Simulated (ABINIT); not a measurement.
# MgTe (P6_3mc) in ABINIT: further runs

One crystal, MgTe, is run at these levels: PBEsol, PBE; tasks: single point.

All numbers are computed with ABINIT 10.8.3 (patched build); they aren't measurements. Logs are shortened: lines on timing, memory, paths and dates and some standing lists are left out, and cuts for length are marked. The log counts tension as positive stress, the text compression.

## Step 1: The crystal as given

Symmetry: P6_3mc, No. 186, hexagonal system. The conventional cell has a = 4.520 Å, b = 4.520 Å, c = 7.330 Å, α = 90.00°, β = 90.00°, γ = 120.00°. Te (site symmetry 3m) has 4 Mg at 2.74 to 2.82 Å as nearest neighbours. Mg (site symmetry 3m) has 4 Te at 2.74 to 2.82 Å as nearest neighbours.

## Step 2: Single point, PBEsol

File run.abi:

```
pp_dirpath "./"
pseudos "Te.upf, Mg.upf"

acell 3*1.0 Angstrom
rprim
     4.5200000000     0.0000000000     0.0000000000
    -2.2600000000     3.9144348251     0.0000000000
     0.0000000000     0.0000000000     7.3300000000
ntypat 2
znucl 52 12
natom 4
typat 1 1 2 2
xred
     0.6666666667     0.3333333333     0.8850000000
     0.3333333333     0.6666666667     0.3850000000
     0.6666666667     0.3333333333     0.5000000000
     0.3333333333     0.6666666667     0.0000000000

ecut 1034.032677 eV

kptopt 1
ngkpt 5 5 3
nshiftk 1
shiftk 0.0 0.0 0.0

ixc -116133

nband 32
occopt 3
tsmear 0.05 eV

nstep 100
tolvrs 1.0e-10

iomode 3
prtwf 0
prteig 0
prtebands 0
enunit 2
prtden 1
prtvha 1
prtvclmb 1
prtpot 1
prtelf 1
```

Potentials or basis: PseudoDojo NC SR PBEsol v0.4.1 standard.

Run with:

```bash
> abinit run.abi > log 2>&1
```

run.abo:

```text
.Version 10.8.3 of ABINIT
 Symmetries : space group P6_3 m c (#186); Bravais hP (primitive hexag.)
================================================================================
 Values of the parameters that define the memory need of the present run
     intxc =       0    ionmov =       0      iscf =       7    lmnmax =       6
     lnmax =       6     mgfft =      80  mpssoang =       3    mqgrid =    3844
     natom =       4  nloc_mem =       1    nspden =       1   nspinor =       1
    nsppol =       1      nsym =      12    n1xccc =    2501    ntypat =       2
    occopt =       3   xclevel =       2
       mpw =        9812          nfft =      184320          nkpt =          10
================================================================================
================================================================================

--------------------------------------------------------------------------------
------------- Echo of variables that govern the present computation ------------
--------------------------------------------------------------------------------
 -outvars: echo values of preprocessed input variables --------
            acell      1.8897261259E+00  1.8897261259E+00  1.8897261259E+00 Bohr
              amu      1.27600000E+02  2.43050000E+01
             ecut      3.80000000E+01 Hartree
           enunit           2
              ixc     -116133
         kptrlatt        5    0    0      0    5    0      0    0    3
          kptrlen      4.15550775E+01
            natom           4
            nband          32
            ngfft          48      48      80
             nkpt          10
            nstep         100
             nsym          12
           ntypat           2
           occopt           3
        prtebands           0
           prteig           0
           prtelf           1
           prtpot           1
         prtvclmb           1
           prtvha           1
            prtwf           0
            rprim      4.5200000000E+00  0.0000000000E+00  0.0000000000E+00
                      -2.2600000000E+00  3.9144348251E+00  0.0000000000E+00
                       0.0000000000E+00  0.0000000000E+00  7.3300000000E+00
          spgroup         186
           tolvrs      1.00000000E-10
           tsmear      1.83746611E-03 Hartree
            typat      1  1  2  2
           xangst      2.2600000000E+00  1.3048116084E+00  6.4870500000E+00
                      -3.3454720475E-16  2.6096232167E+00  2.8220500000E+00
[... 156 lines left out ...]
    3     -0.00000000000000    -0.00000000000000     0.00439692786044
    4      0.00000000000000     0.00000000000000     0.00439692786044
 frms,max,avg= 2.5385675E-03 4.3969279E-03   0.000E+00  0.000E+00  5.627E-07 h/b

 cartesian forces (eV/Angstrom) at end:
    1      0.00000000000000    -0.00000000000000    -0.22609912128160
    2     -0.00000000000000     0.00000000000000    -0.22609912128160
    3     -0.00000000000000    -0.00000000000000     0.22609912128160
    4      0.00000000000000     0.00000000000000     0.22609912128160
 frms,max,avg= 1.3053839E-01 2.2609912E-01   0.000E+00  0.000E+00  2.893E-05 e/A
 length scales=  1.889726125908  1.889726125908  1.889726125908 bohr
              =  1.000000000000  1.000000000000  1.000000000000 angstroms
 Fermi (or HOMO) energy (hartree) =   0.11749   Average Vxc (hartree)=  -0.31427
 Eigenvalues (hartree) for nkpt=  10  k points:
 kpt#   1, nband= 32, wtk=  0.01333, kpt=  0.0000  0.0000  0.0000 (reduced coord)
  -2.67795   -2.67795   -1.46374   -1.46374   -1.46351   -1.46351   -1.46350   -1.46350
  -1.22222   -1.22222   -1.22222   -1.22222   -1.22191   -1.22190   -1.22171   -1.22171
  -1.22169   -1.22169   -0.31282   -0.28874   -0.05331    0.04901    0.04901    0.06758
   0.06758    0.07314    0.16215    0.17738    0.26324    0.26324    0.27883    0.29931
      occupation numbers for kpt#   1
   2.00000    2.00000    2.00000    2.00000    2.00000    2.00000    2.00000    2.00000
   2.00000    2.00000    2.00000    2.00000    2.00000    2.00000    2.00000    2.00000
   2.00000    2.00000    2.00000    2.00000    2.00000    2.00000    2.00000    2.00000
   2.00000    2.00000    0.00000    0.00000    0.00000    0.00000    0.00000    0.00000
 prteigrs : prtvol=0 or 1, do not print more k-points.

 Fermi (or HOMO) energy (eV) =   3.19719   Average Vxc (eV)=  -8.55185
 Eigenvalues (   eV  ) for nkpt=  10  k points:
 kpt#   1, nband= 32, wtk=  0.01333, kpt=  0.0000  0.0000  0.0000 (reduced coord)
 -72.87087  -72.87086  -39.83044  -39.83042  -39.82407  -39.82407  -39.82398  -39.82398
 -33.25833  -33.25833  -33.25833  -33.25833  -33.24979  -33.24955  -33.24446  -33.24446
 -33.24390  -33.24390   -8.51226   -7.85689   -1.45070    1.33374    1.33374    1.83888
   1.83888    1.99033    4.41245    4.82687    7.16325    7.16325    7.58732    8.14467
 prteigrs : prtvol=0 or 1, do not print more k-points.

--- !EnergyTerms
iteration_state     : {dtset: 1, }
comment             : Components of total free energy in Hartree
kinetic             :  1.81448104466883E+02
hartree             :  1.09374874884162E+02
xc                  : -6.43880193796295E+01
Ewald energy        : -1.56475161682822E+02
psp_core            :  5.46724649045736E+00
local_psp           : -3.08213685264136E+02
non_local_psp       : -9.53032050472190E+01
internal            : -3.28089845532304E+02
'-kT*entropy'       : -7.83204435185094E-14
total_energy        : -3.28089845532304E+02
total_energy_eV     : -8.92777951016377E+03
band_energy         : -5.37453337442648E+01
...

 Cartesian components of stress tensor (hartree/bohr^3)
  sigma(1 1)= -4.67257129E-05  sigma(3 2)=  0.00000000E+00
  sigma(2 2)= -4.67257129E-05  sigma(3 1)=  0.00000000E+00
  sigma(3 3)=  1.00977196E-06  sigma(2 1)=  0.00000000E+00

-Cartesian components of stress tensor (GPa)         [Pressure=  9.0658E-01 GPa]
- sigma(1 1)= -1.37471794E+00  sigma(3 2)=  0.00000000E+00
- sigma(2 2)= -1.37471793E+00  sigma(3 1)=  0.00000000E+00
- sigma(3 3)=  2.97085167E-02  sigma(2 1)=  0.00000000E+00

== END DATASET(S) ==============================================================
================================================================================

 -outvars: echo values of variables after computation  --------
            acell      1.8897261259E+00  1.8897261259E+00  1.8897261259E+00 Bohr
           etotal     -3.2808984553E+02
            fcart      3.1524037349E-29 -2.7300617174E-29 -4.3969278604E-03
                      -3.1524037349E-29  4.5501028623E-29 -4.3969278604E-03
                      -6.3048074698E-29 -4.5501028623E-29  4.3969278604E-03
                       6.3048074698E-29  2.7300617174E-29  4.3969278604E-03
            rprim      4.5200000000E+00  0.0000000000E+00  0.0000000000E+00
                      -2.2600000000E+00  3.9144348251E+00  0.0000000000E+00
                       0.0000000000E+00  0.0000000000E+00  7.3300000000E+00
           strten     -4.6725712898E-05 -4.6725712880E-05  1.0097719582E-06
                       0.0000000000E+00  0.0000000000E+00  0.0000000000E+00
           xangst      2.2600000000E+00  1.3048116084E+00  6.4870500000E+00
                      -3.3454720475E-16  2.6096232167E+00  2.8220500000E+00
                       2.2600000000E+00  1.3048116084E+00  3.6650000000E+00
                      -3.3454720475E-16  2.6096232167E+00  0.0000000000E+00
             xred      6.6666666667E-01  3.3333333333E-01  8.8500000000E-01
                       3.3333333333E-01  6.6666666667E-01  3.8500000000E-01
                       6.6666666667E-01  3.3333333333E-01  5.0000000000E-01
                       3.3333333333E-01  6.6666666667E-01  0.0000000000E+00
 Calculation completed.
```

It took 1.8 min on 1 thread of Arm Neoverse V2, shared host; peak memory 0.16 GiB.

Results:

```
Free energy                                           : -8927.7795 eV
Pressure                                              : 0.9 GPa
Largest force                                         : 0.226 eV/Å
Band gap on the k mesh                                : 2.42 eV, direct
Valence electrons inside the program's atomic spheres : Te 11.99; Mg 8.29
```

Forces in eV/Å, atoms in the order of the input:
```
Te   0.000  0.000 -0.226
Te   0.000  0.000 -0.226
Mg   0.000  0.000  0.226
Mg   0.000  0.000  0.226
```

Caveat: spin-orbit coupling is left out, which moves the levels of the heavy elements. PBEsol gaps usually lie below the measured ones, often by a third to a half.

## Step 3: Single point, PBE

File run.abi:

```
# Pseudopotentials
pp_dirpath "./"
pseudos "Te.upf, Mg.upf"

# Structure
acell 3*1.0 Angstrom
rprim
     4.5200000000     0.0000000000     0.0000000000
    -2.2600000000     3.9144348251     0.0000000000
     0.0000000000     0.0000000000     7.3300000000
ntypat 2
znucl 52 12
natom 4
typat 1 1 2 2
xcart
     2.2600000002     1.3048116082     6.4870500000
    -0.0000000002     2.6096232169     2.8220500000
     2.2600000002     1.3048116082     3.6650000000
    -0.0000000002     2.6096232169     0.0000000000 Angstrom

# Plane-wave basis
ecut 40.0

# k points
kptopt 1
ngkpt 5 5 3
nshiftk 1
shiftk 0.0 0.0 0.0

# Exchange and correlation
ixc 11

# Bands and occupations
nband 32
occopt 3
tsmear 0.05 eV

# SCF cycle
nstep 100
tolvrs 1.0e-10

# Output
iomode 3
prtwf 0
prtden 0
prteig 0
prtebands 0
enunit 2
```

Potentials or basis: PseudoDojo NC SR PBE v0.4.1 standard.

Run with:

```bash
> abinit run.abi > log 2>&1
```

run.abo:

```text
.Version 10.8.3 of ABINIT
 Symmetries : space group P6_3 m c (#186); Bravais hP (primitive hexag.)
================================================================================
 Values of the parameters that define the memory need of the present run
     intxc =       0    ionmov =       0      iscf =       7    lmnmax =       6
     lnmax =       6     mgfft =      80  mpssoang =       3    mqgrid =    3944
     natom =       4  nloc_mem =       1    nspden =       1   nspinor =       1
    nsppol =       1      nsym =      12    n1xccc =    2501    ntypat =       2
    occopt =       3   xclevel =       2
       mpw =       10595          nfft =      200000          nkpt =          10
================================================================================
================================================================================

--------------------------------------------------------------------------------
------------- Echo of variables that govern the present computation ------------
--------------------------------------------------------------------------------
 -outvars: echo values of preprocessed input variables --------
            acell      1.8897261259E+00  1.8897261259E+00  1.8897261259E+00 Bohr
              amu      1.27600000E+02  2.43050000E+01
             ecut      4.00000000E+01 Hartree
           enunit           2
              ixc          11
         kptrlatt        5    0    0      0    5    0      0    0    3
          kptrlen      4.15550775E+01
            natom           4
[... 212 lines left out ...]
'-kT*entropy'       : -1.95934316619554E-14
total_energy        : -3.28636406994906E+02
total_energy_eV     : -8.94265220522980E+03
band_energy         : -5.36823659803133E+01
...

 Cartesian components of stress tensor (hartree/bohr^3)
  sigma(1 1)= -9.70873723E-05  sigma(3 2)=  0.00000000E+00
  sigma(2 2)= -9.70873723E-05  sigma(3 1)=  0.00000000E+00
  sigma(3 3)= -4.87823264E-05  sigma(2 1)=  0.00000000E+00

-Cartesian components of stress tensor (GPa)         [Pressure=  2.3827E+00 GPa]
- sigma(1 1)= -2.85640911E+00  sigma(3 2)=  0.00000000E+00
- sigma(2 2)= -2.85640911E+00  sigma(3 1)=  0.00000000E+00
- sigma(3 3)= -1.43522559E+00  sigma(2 1)=  0.00000000E+00

== END DATASET(S) ==============================================================
================================================================================

 -outvars: echo values of variables after computation  --------
            acell      1.8897261259E+00  1.8897261259E+00  1.8897261259E+00 Bohr
           etotal     -3.2863640699E+02
            fcart     -6.3048074698E-29  5.4601234348E-29 -4.5697050919E-03
                       6.3048074698E-29 -1.8200411449E-29 -4.5697050919E-03
                       6.3048074698E-29  1.8200411449E-29  4.5697050919E-03
                      -6.3048074698E-29 -5.4601234348E-29  4.5697050919E-03
            rprim      4.5200000000E+00  0.0000000000E+00  0.0000000000E+00
                      -2.2600000000E+00  3.9144348251E+00  0.0000000000E+00
                       0.0000000000E+00  0.0000000000E+00  7.3300000000E+00
           strten     -9.7087372325E-05 -9.7087372307E-05 -4.8782326410E-05
                       0.0000000000E+00  0.0000000000E+00  0.0000000000E+00
           xangst      2.2600000000E+00  1.3048116084E+00  6.4870500000E+00
                      -9.9545315453E-17  2.6096232167E+00  2.8220500000E+00
                       2.2600000000E+00  1.3048116084E+00  3.6650000000E+00
                      -9.9545315453E-17  2.6096232167E+00  0.0000000000E+00
             xred      6.6666666667E-01  3.3333333333E-01  8.8500000000E-01
                       3.3333333333E-01  6.6666666667E-01  3.8500000000E-01
                       6.6666666667E-01  3.3333333333E-01  5.0000000000E-01
                       3.3333333333E-01  6.6666666667E-01  0.0000000000E+00
 Calculation completed.
```

It took 2.3 min on 1 thread of Arm Neoverse V1, shared host; peak memory 0.16 GiB.

What came out:

| Quantity | Value |
| --- | --- |
| Free energy | -8942.6522 eV |
| Pressure | 2.4 GPa |
| Largest force | 0.235 eV/Å |
| Band gap on the k mesh | 2.55 eV, direct |
| Valence electrons inside the program's atomic spheres | Te 12.00; Mg 8.29 |

Forces in eV/Å, atoms in the order of the input:
```
Te   0.000  0.000 -0.235
Te   0.000  0.000 -0.235
Mg   0.000  0.000  0.235
Mg   0.000  0.000  0.235
```

Stress tensor (GPa, compression positive):
```
2.86 0.00 0.00
0.00 2.86 0.00
0.00 0.00 1.44
```

Caveat: spin-orbit coupling is left out, which moves the levels of the heavy elements.

## Step 4: Single point, PBE

File run.abi:

```
# Pseudopotentials
pp_dirpath "./"
pseudos "Te.upf, Mg.upf"

# Structure
acell 3*1.0
rprim
     8.5415620833     0.0000000000     0.0000000000
    -4.2707810417     7.3972097521     0.0000000000
     0.0000000000     0.0000000000    13.8516924935
ntypat 2
znucl 52 12
natom 4
typat 1 1 2 2
xcart
     4.2707810421     2.4657365838    12.2587478568
    -0.0000000004     4.9314731683     5.3329016100
     4.2707810421     2.4657365838     6.9258462468
    -0.0000000004     4.9314731683     0.0000000000

# Plane-wave basis
ecut 1088.455450 eV

# k points
kptopt 1
ngkpt 5 5 3
nshiftk 1
shiftk 0.0 0.0 0.0

# Exchange and correlation
ixc 11

# Bands and occupations
nband 32
occopt 3
tsmear 0.00183747

# SCF cycle
nstep 100
tolvrs 1.0e-10

# Output
iomode 3
prtwf 0
prteig 0
prtebands 0
enunit 2
prtden 1
prtvha 1
prtvclmb 1
prtpot 1
prtelf 1
```

Run with:

```bash
> abinit run.abi > log 2>&1
```

Run time: 2.3 min. Hardware: 1 thread of Arm Neoverse V1, shared host; peak memory 0.16 GiB.

The run converged. Its results:

```yaml
Free_energy: -8942.6522 eV
Pressure: 2.4 GPa
Largest_force: 0.235 eV/Å
Band_gap_on_the_k_mesh: 2.55 eV, direct
Valence_electrons_inside_the_program's_atomic_spheres: Te 12.00; Mg 8.29
```

Forces on the atoms (eV/Å):
```
Te   0.000  0.000 -0.235
Te   0.000  0.000 -0.235
Mg   0.000  0.000  0.235
Mg   0.000  0.000  0.235
```

Stress tensor (GPa, compression positive):
```
2.86 0.00 0.00
0.00 2.86 0.00
0.00 0.00 1.44
```

Levels at points of the mesh, in eV from the valence-band top:
```tsv
k point	band 22	band 23	band 24	band 25	band 26	band 27	band 28	band 29	band 30	band 31
(0.00, 0.00, 0.00)	-0.65	-0.65	-0.15	-0.15	0.00	2.55	2.91	5.22	5.22	5.63
```

Caveat: spin-orbit coupling is left out, which moves the levels of the heavy elements.
